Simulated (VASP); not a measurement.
# ZrSiO4 (Zircon) (I4_1/amd) in VASP: notebook

One crystal, ZrSiO4 (Zircon), is run at these levels: PBE; tasks: relaxation of cell and atoms.

All numbers are computed with VASP 6.6.1; they aren't measurements. Logs are shortened: lines on timing, memory, paths and dates and some standing lists are left out, and cuts for length are marked.

## 1. The structure

Symmetry: I4_1/amd, No. 141, tetragonal system. Conventional cell: a = 6.607 Å, b = 6.607 Å, c = 5.982 Å, α = 90.00°, β = 90.00°, γ = 90.00°. Around Zr (site symmetry -4m2) lie 8 O at 2.13 to 2.27 Å. Si (site symmetry -4m2) is surrounded by 4 O at 1.62 Å. O (site symmetry m) is surrounded by 1 Si at 1.62 Å.

## 2. Relaxation of cell and atoms, PBE

The input, INCAR:

```
SYSTEM = ZrSiO4
ALGO = Normal ; EDIFF = 1E-6
EDIFFG = -0.01 ; ENCUT = 600
GGA = PE ; IBRION = 2
ISIF = 3 ; ISMEAR = 0
KPAR = 4 ; LASPH = .TRUE.
LCHARG = .FALSE. ; LREAL = .FALSE.
LWAVE = .FALSE. ; NELM = 80
NSW = 90 ; PREC = Accurate
SIGMA = 0.03
```

The input, KPOINTS:

```
k-points
0
G
  6 6 6
  0 0 0
```

The input, POSCAR:

```
ZrSiO4
1.0
   -3.3035000000      3.3035000000      2.9910000000
    3.3035000000     -3.3035000000      2.9910000000
    3.3035000000      3.3035000000     -2.9910000000
Zr Si O
2 2 8
Direct
    0.7500000000      0.2500000000      0.5000000000
    0.0000000000      0.0000000000      0.0000000000
    0.2500000000      0.7500000000      0.5000000000
    0.5000000000      0.5000000000      0.0000000000
    0.1364000000      0.3203000000      0.8161000000
    0.0703000000      0.7542000000      0.6839000000
    0.5042000000      0.3203000000      0.1839000000
    0.0703000000      0.3864000000      0.3161000000
    0.6136000000      0.9297000000      0.6839000000
    0.6797000000      0.8636000000      0.1839000000
    0.2458000000      0.9297000000      0.3161000000
    0.6797000000      0.4958000000      0.8161000000
```

Potentials or basis: VASP PAW PBE potentials, release 64 (Zr_sv, Si, O).

On the command line:

```sh
$ cat potpaw_PBE.64/Zr_sv/POTCAR potpaw_PBE.64/Si/POTCAR potpaw_PBE.64/O/POTCAR > POTCAR
$ mpirun -np 4 vasp_std > vasp.out
```

OUTCAR:

```text
SYSTEM = ZrSiO4
   EDIFF = 1E-6
   EDIFFG = -0.01
   ENCUT = 600
   GGA = PE
   IBRION = 2
   ISIF = 3
   ISMEAR = 0
   LASPH = .TRUE.
   LREAL = .FALSE.
   NELM = 80
   NSW = 90
   PREC = Accurate

 ion  position               nearest neighbor table
   1  0.750  0.250  0.500-   5 2.13  10 2.13   7 2.13  12 2.13   6 2.27  11 2.27   9 2.27   8 2.27
                             3 2.99   3 2.99   2 3.63   2 3.63   2 3.63   2 3.63
   2  0.000  0.000  0.000-   8 2.13   9 2.13   6 2.13  11 2.13   7 2.27  12 2.27   5 2.27  10 2.27
                             4 2.99   4 2.99   1 3.63   1 3.63   1 3.63   1 3.63
   3  0.250  0.750  0.500-   6 1.62  11 1.62   9 1.62   8 1.62   1 2.99   1 2.99
   4  0.500  0.500  0.000-   7 1.62  12 1.62  10 1.62   5 1.62   2 2.99   2 2.99
   5  0.136  0.320  0.816-   4 1.62   1 2.13   2 2.27
   6  0.070  0.754  0.684-   3 1.62   2 2.13   1 2.27
   7  0.504  0.320  0.184-   4 1.62   1 2.13   2 2.27
   8  0.070  0.386  0.316-   3 1.62   2 2.13   1 2.27
   9  0.614  0.930  0.684-   3 1.62   2 2.13   1 2.27
  10  0.680  0.864  0.184-   4 1.62   1 2.13   2 2.27
  11  0.246  0.930  0.316-   3 1.62   2 2.13   1 2.27
  12  0.680  0.496  0.816-   4 1.62   1 2.13   2 2.27

  LATTYP: Found a body centered tetragonal cell.
 ALAT       =     6.6070000000
 C/A-ratio  =     0.9054033601

  Lattice vectors:

 A1 = (  -3.3035000000,   3.3035000000,   2.9910000000)
 A2 = (   3.3035000000,  -3.3035000000,   2.9910000000)
 A3 = (   3.3035000000,   3.3035000000,  -2.9910000000)

Analysis of symmetry for initial positions (statically):
=====================================================================
 Subroutine PRICEL returns:
 Original cell was already a primitive cell.

 Routine SETGRP: Setting up the symmetry group for a
 body centered tetragonal supercell.

 Subroutine GETGRP returns: Found 16 space group operations
 (whereof  8 operations were pure point group operations)
 out of a pool of 16 trial point group operations.

The static configuration has the point symmetry D_2d.
 The point group associated with its full space group is D_4h.

Analysis of symmetry for dynamics (positions and initial velocities):
=====================================================================
 Subroutine PRICEL returns:
 Original cell was already a primitive cell.

 Routine SETGRP: Setting up the symmetry group for a
 body centered tetragonal supercell.

 Subroutine GETGRP returns: Found 16 space group operations
 (whereof  8 operations were pure point group operations)
 out of a pool of 16 trial point group operations.

The dynamic configuration has the point symmetry D_2d.
 The point group associated with its full space group is D_4h.

 Subroutine INISYM returns: Found 16 space group operations
 (whereof  8 operations are pure point group operations),
 and found     1 'primitive' translations

----------------------------------------------------------------------------------------

                                     Primitive cell

  volume of cell :     130.5645

  direct lattice vectors                    reciprocal lattice vectors
    -3.303500000  3.303500000  2.991000000     0.000000000  0.151354624  0.167168171
     3.303500000 -3.303500000  2.991000000     0.151354624  0.000000000  0.167168171
     3.303500000  3.303500000 -2.991000000     0.151354624  0.151354624  0.000000000

  length of vectors
     5.547279108  5.547279108  5.547279108     0.225507028  0.225507028  0.214047762

  position of ions in fractional coordinates (direct lattice)
     0.750000000  0.250000000  0.500000000
     0.000000000  0.000000000  0.000000000
     0.250000000  0.750000000  0.500000000
     0.500000000  0.500000000  0.000000000
     0.136400000  0.320300000  0.816100000
     0.070300000  0.754200000  0.683900000
     0.504200000  0.320300000  0.183900000
     0.070300000  0.386400000  0.316100000
     0.613600000  0.929700000  0.683900000
     0.679700000  0.863600000  0.183900000
     0.245800000  0.929700000  0.316100000
     0.679700000  0.495800000  0.816100000

  ion indices of the primitive-cell ions
   primitive index   ion index
                 1           1
                 2           2
                 3           3
                 4           4
                 5           5
                 6           6
                 7           7
                 8           8
                 9           9
                10          10
                11          11
                12          12

----------------------------------------------------------------------------------------

 KPOINTS: k-points

Automatic generation of k-mesh.
 Grid dimensions read from file:
 generate k-points for:    6    6    6

 Generating k-lattice:

  Cartesian coordinates                     Fractional coordinates (reciprocal lattice)
     0.000000000  0.025225771  0.027861362     0.166666667  0.000000000 -0.000000000
     0.025225771  0.000000000  0.027861362     0.000000000  0.166666667 -0.000000000
     0.025225771  0.025225771  0.000000000     0.000000000  0.000000000  0.166666667

  Length of vectors
     0.037584505  0.037584505  0.035674627

  Shift w.r.t. Gamma in fractional coordinates (k-lattice)
     0.000000000  0.000000000  0.000000000

 Subroutine IBZKPT returns following result:
 ===========================================

 Found     30 irreducible k-points:

 Following reciprocal coordinates:
            Coordinates               Weight
  0.000000  0.000000  0.000000      1.000000
  0.166667  0.000000  0.000000      8.000000
  0.333333  0.000000  0.000000      8.000000
  0.500000  0.000000  0.000000      4.000000
  0.166667  0.166667  0.000000      8.000000
  0.333333  0.166667 -0.000000     16.000000
[... 16 lines left out ...]
 -0.333333 -0.333333  0.166667      8.000000
 -0.166667 -0.333333  0.166667      8.000000
 [... further k-points ...]
   k-points           NKPTS =     30   k-points in BZ     NKDIM =     30   number of bands    NBANDS=     48
   number of dos      NEDOS =    301   number of ions     NIONS =     12
   total plane-waves  NPLWV = 110592
   dimension x,y,z NGX =    48 NGY =   48 NGZ =   48
   dimension x,y,z NGXF=    96 NGYF=   96 NGZF=   96
   ions per type =               2   2   8
   NGX,Y,Z   is equivalent  to a cutoff of  14.39, 14.39, 14.39 a.u.
   NGXF,Y,Z  is equivalent  to a cutoff of  28.77, 28.77, 28.77 a.u.
 SYSTEM =  ZrSiO4
   PREC   = accura    normal or accurate (medium, high low for compatibility)
   ISTART =      0    job   : 0-new  1-cont  2-samecut
   ICHARG =      2    charge: 1-file 2-atom 10-const
   ISPIN  =      1    spin polarized calculation?
   LNONCOLLINEAR =      F non collinear calculations
   LSORBIT =      F    spin-orbit coupling
   LASPH  =      T    aspherical Exc in radial PAW
   ENCUT  =  600.0 eV  44.10 Ry    6.64 a.u.  11.08 11.08 11.08*2*pi/ulx,y,z
   NELM   =     80;   NELMIN=  2; NELMDL= -5     # of ELM steps
   EDIFF  = 0.1E-05   stopping-criterion for ELM
   LREAL  =      F    real-space projection
   EDIFFG = -.1E-01   stopping-criterion for IOM
   NSW    =     90    number of steps for IOM
   IBRION =      2    ionic relax: 0-MD 1-quasi-New 2-CG
   NFREE  =      1    steps in history (QN), initial steepest desc. (CG)
   ISIF   =      3    stress and relaxation
   ISYM   =      2    0-nonsym 1-usesym 2-fastsym
   POTIM  = 0.5000    time-step for ionic-motion
   TEBEG  =    0.0;   TEEND  =   0.0 temperature during run
   PSTRESS=    0.0 pullay stress
   NELECT =      80.0000    total number of electrons
   NUPDOWN=      -1.0000    fix difference up-down
   EMIN   =  10.00;   EMAX   =-10.00  energy-range for DOS
   EFERMI =   0.00;   METHOD = LEGACY
   ISMEAR =     0;   SIGMA  =   0.03  broadening in eV -4-tet -1-fermi 0-gaus
   EFERMI_NEDOS =   21; number of points for ismear=-14 and -15
   IALGO  =     38    algorithm
   IMIX   =      4    mixing-type and parameters
     AMIX     =   0.40;   BMIX     =  1.00
     AMIX_MAG =   1.60;   BMIX_MAG =  1.00
  volume/ion in A,a.u.               =      10.88        73.42
  Fermi-wavevector in a.u.,A,eV,Ry     =   1.390475  2.627617 26.305782  1.933420
  Thomas-Fermi vector in A             =   2.514406
   LORBIT       =      0    0 simple, 1 ext, 2 COOP (PROOUT), +10 PAW based schemes
   GGA     = PE    functional components
   LHFCALC =     F    Hartree Fock is set to
   AEXX    =    0.0000 exact exchange contribution
   IVDW    =     0    specifies the selected vdW correction
   LEPSILON=     F    determine dielectric tensor
   LRPA    =     F    only Hartree local field effects (RPA)
 conjugate gradient relaxation of ions
 non-spin polarized calculation
 Gauss-broadening in eV      SIGMA  =   0.03
  energy-cutoff  :      600.00
  volume of cell :      130.56
 maximum number of plane-waves:      4392
 NGX is ok and might be reduce to    48
   NGX = 23   NGY = 23   NGZ = 23

--------------------------------------- Ionic step        1  -------------------------------------------

 number of electron      80.0000006 magnetization

 Free energy of the ion-electron system (eV)
  ---------------------------------------------------
  ext. energy  EPLUGINS =         0.00000000
  ---------------------------------------------------
  free energy    TOTEN  =      -105.14587433 eV

  energy without entropy =     -105.14587433  energy(sigma->0) =     -105.14587433

------------------------ aborting loop because EDIFF is reached ----------------------------------------

  FORCE on cell =-STRESS in cart. coord.  units (eV):
  Direction    XX          YY          ZZ          XY          YZ          ZX
  --------------------------------------------------------------------------------------
  -------------------------------------------------------------------------------------
  Total        5.2756282      5.2756282      5.8425394      0.0000000     -0.0000000      0.0000000
  in kB       64.7380687     64.7380687     71.6947251      0.0000000     -0.0000000      0.0000000
  external PRESSURE =      67.0569541 kB  Pullay stress =       0.0000000 kB
[... 353 lines left out ...]
  energy  without entropy=     -105.2240752448  energy(sigma->0) =     -105.22407524

--------------------------------------- Ionic step        9  -------------------------------------------

 number of electron      80.0000005 magnetization

 Free energy of the ion-electron system (eV)
  ---------------------------------------------------
  ext. energy  EPLUGINS =         0.00000000
  ---------------------------------------------------
  free energy    TOTEN  =      -105.22413045 eV

  energy without entropy =     -105.22413045  energy(sigma->0) =     -105.22413045

 E-fermi :   4.7227     XC(G=0): -10.8857

 val. band max:        4.5075294026   @ k =   0.0000   0.0000   0.0000
 cond. band min:       9.1148885450   @ k =   0.3333   0.1667   0.1667
 fundamental gap:      4.6073591424
 Fermi energy:         4.7227212745

 k-point     1 :       0.0000    0.0000    0.0000
  band No.  band energies     occupation
      1     -43.2362      2.00000
      2     -43.2117      2.00000
      3     -21.4573      2.00000
      4     -21.4573      2.00000
      5     -21.3536      2.00000
      6     -21.3142      2.00000
[... 1213 lines left out ...]
     47      11.4371      0.00000
     48      11.5282      0.00000

 [... further k-points ...]

------------------------ aborting loop because EDIFF is reached ----------------------------------------

  FORCE on cell =-STRESS in cart. coord.  units (eV):
  Direction    XX          YY          ZZ          XY          YZ          ZX
  --------------------------------------------------------------------------------------
  -------------------------------------------------------------------------------------
  Total        0.0233718      0.0233718      0.0766115      0.0000000      0.0000000      0.0000000
  in kB        0.2789663      0.2789663      0.9144344      0.0000000      0.0000000      0.0000000
  external PRESSURE =       0.4907890 kB  Pullay stress =       0.0000000 kB
[... 27 lines left out ...]
  FREE ENERGIE OF THE ION-ELECTRON SYSTEM (eV)
  ---------------------------------------------------
  free  energy   TOTEN  =      -105.2241304478 eV

  energy  without entropy=     -105.2241304478  energy(sigma->0) =     -105.22413045

 reached required accuracy - stopping structural energy minimisation
```

Run time: 4.3 min. Hardware: 4 MPI ranks of Intel Xeon 6975P-C (Granite Rapids), shared host; peak memory 0.46 GiB.

What came out:

| Item | Value |
| --- | --- |
| Free energy | -105.2241 eV |
| Relaxed volume | 11.19 Å³/atom |
| Relaxed cell | a = 5.599 Å, b = 5.599 Å, c = 5.599 Å, α = 106.84°, β = 106.84°, γ = 114.87° |
| Space group after relaxing (to 0.05 Å) | I4_1/amd (No. 141) |
| Energy gained by relaxing | 6.5 meV/atom |
| Ionic steps | 9 |
| Pressure after relaxing | 0.0 GPa |
| Largest force after relaxing | 0.006 eV/Å |
| Band gap on the k mesh | 4.61 eV, indirect (least direct gap 4.81 eV) |

Forces in eV/Å, atoms in the order of the input:
```
Zr   0.000  0.000  0.000
Zr   0.000  0.000  0.000
Si   0.000  0.000  0.000
Si   0.000  0.000  0.000
O    0.000 -0.002 -0.006
O    0.002  0.000 -0.006
O    0.000  0.002 -0.006
O   -0.002  0.000 -0.006
O    0.000  0.002  0.006
O    0.002  0.000  0.006
O    0.000 -0.002  0.006
O   -0.002  0.000  0.006
```

The path:
```tsv
step	energy change (eV)	largest force (eV/Å)	pressure (GPa)	volume (Å³)
1	0.0000	0.3677	6.71	130.56
2	0.1379	0.9959	-8.90	139.36
3	-0.0735	0.1939	0.42	133.73
4	-0.0735	0.1838	0.54	133.66
5	-0.0760	0.1335	-0.31	134.54
6	-0.0778	0.0210	0.00	134.20
7	-0.0781	0.0166	-0.01	134.23
8	-0.0782	0.0138	-0.03	134.26
9	-0.0783	0.0064	0.05	134.23
```

Final structure:
```
CELL_PARAMETERS angstrom
-3.33689 3.33689 3.01376
3.33689 -3.33689 3.01376
3.33689 3.33689 -3.01376
ATOMIC_POSITIONS crystal
Zr 0.75000 0.25000 0.50000
Zr 0.00000 0.00000 0.00000
Si 0.25000 0.75000 0.50000
Si 0.50000 0.50000 0.00000
O 0.13583 0.31983 0.81600
O 0.06983 0.75383 0.68400
O 0.50383 0.31983 0.18400
O 0.06983 0.38583 0.31600
O 0.61417 0.93017 0.68400
O 0.68017 0.86417 0.18400
O 0.24617 0.93017 0.31600
O 0.68017 0.49617 0.81600
```

A k mesh can miss the band edges. Zero-point motion and thermal expansion aren't in these numbers.

## 3. Relaxation of cell and atoms, PBE

This run uses another cell than the first one, of 11.19 Å³/atom, 1.028 times its volume.

Edit INCAR of step 2 so:

```diff
@@ -1,4 +1,4 @@
 SYSTEM = ZrSiO4
-ALGO = Normal ; EDIFF = 1E-6
-EDIFFG = -0.01 ; ENCUT = 600
+ALGO = Normal ; EDIFF = 1E-7
+EDIFFG = -0.005 ; ENCUT = 600
 GGA = PE ; IBRION = 2
```

KPOINTS is that of step 2.

The input, POSCAR:

```
ZrSiO4                                  
1.0
   -3.3368868622      3.3368868622      3.0137615466
    3.3368868622     -3.3368868622      3.0137615466
    3.3368868622      3.3368868622     -3.0137615466
  Zr              Si              O             
     2     2     8
Direct
     0.7500000000000000    0.2500000000000000    0.5000000000000000
     1.0000000000000000    0.0000000000000000    0.0000000000000000
     0.2500000000000000    0.7500000000000000    0.5000000000000000
     0.5000000000000000    0.5000000000000000    0.0000000000000000
     0.1358290224789355    0.3198303120007858    0.8159987104781498
     0.0698303120007858    0.7538316015226290    0.6840012895218502
     0.5038316015226290    0.3198303120007858    0.1840012895218503
     0.0698303120007858    0.3858290224789356    0.3159987104781497
     0.6141709775210644    0.9301696879992141    0.6840012895218502
     0.6801696879992141    0.8641709775210644    0.1840012895218503
     0.2461683984773710    0.9301696879992141    0.3159987104781497
     0.6801696879992141    0.4961683984773710    0.8159987104781498
```

Potentials or basis: VASP PAW PBE potentials, release 64 (Zr_sv, Si, O).

On the command line:

```sh
$ cat potpaw_PBE.64/Zr_sv/POTCAR potpaw_PBE.64/Si/POTCAR potpaw_PBE.64/O/POTCAR > POTCAR
$ mpirun -np 4 vasp_std > vasp.out
```

Run time: 85 s. Hardware: 4 MPI ranks of Intel Xeon 6975P-C (Granite Rapids), shared host; peak memory 0.46 GiB.

Results (log left out):

| Item | Value |
| --- | --- |
| Free energy | -105.2348 eV |
| Energy gained by relaxing | 0.0 meV/atom |
| Ionic steps | 3 |
| Pressure after relaxing | 0.0 GPa |
| Largest force after relaxing | 0.004 eV/Å |
| Band gap on the k mesh | 4.61 eV, indirect (least direct gap 4.82 eV) |

Forces in eV/Å, atoms in the order of the input:
```
Zr   0.000  0.000  0.000
Zr   0.000  0.000  0.000
Si   0.000  0.000  0.000
Si   0.000  0.000  0.000
O    0.000  0.004 -0.001
O   -0.004  0.000 -0.001
O    0.000 -0.004 -0.001
O    0.004  0.000 -0.001
O    0.000 -0.004  0.001
O   -0.004  0.000  0.001
O    0.000  0.004  0.001
O    0.004  0.000  0.001
```

Final structure:
```cif
data_structure
_symmetry_space_group_name_H-M 'P 1'
_symmetry_Int_Tables_number 1
_cell_length_a 5.5995
_cell_length_b 5.5995
_cell_length_c 5.5995
_cell_angle_alpha 106.843
_cell_angle_beta 106.843
_cell_angle_gamma 114.866
_cell_volume 134.24
loop_
_atom_site_label
_atom_site_type_symbol
_atom_site_fract_x
_atom_site_fract_y
_atom_site_fract_z
_atom_site_occupancy
Zr1 Zr 0.75000 0.25000 0.50000 1
Zr2 Zr 0.00000 0.00000 0.00000 1
Si1 Si 0.25000 0.75000 0.50000 1
Si2 Si 0.50000 0.50000 0.00000 1
O1 O 0.13580 0.31980 0.81600 1
O2 O 0.06980 0.75380 0.68400 1
O3 O 0.50380 0.31980 0.18400 1
O4 O 0.06980 0.38580 0.31600 1
O5 O 0.61420 0.93020 0.68400 1
O6 O 0.68020 0.86420 0.18400 1
O7 O 0.24620 0.93020 0.31600 1
O8 O 0.68020 0.49620 0.81600 1
```

Levels at points of the mesh, in eV from the valence-band top:
| k point | band 36 | band 37 | band 38 | band 39 | band 40 | band 41 | band 42 | band 43 | band 44 | band 45 |
| --- | --- | --- | --- | --- | --- | --- | --- | --- | --- | --- |
| (0.00, 0.00, 0.00) | -0.66 | -0.57 | -0.57 | -0.53 | 0.00 | 4.82 | 5.20 | 5.25 | 5.25 | 6.02 |
| (0.50, 0.00, 0.00) | -1.13 | -0.95 | -0.80 | -0.24 | -0.20 | 4.78 | 5.00 | 5.64 | 5.72 | 5.92 |
| (0.50, 0.50, 0.00) | -0.97 | -0.90 | -0.90 | -0.59 | -0.59 | 4.66 | 4.66 | 5.59 | 5.59 | 5.62 |
| (0.50, 0.50, 0.50) | -1.30 | -1.07 | -1.07 | -0.79 | -0.79 | 5.32 | 5.32 | 5.66 | 5.66 | 5.68 |

A k mesh can miss the band edges.
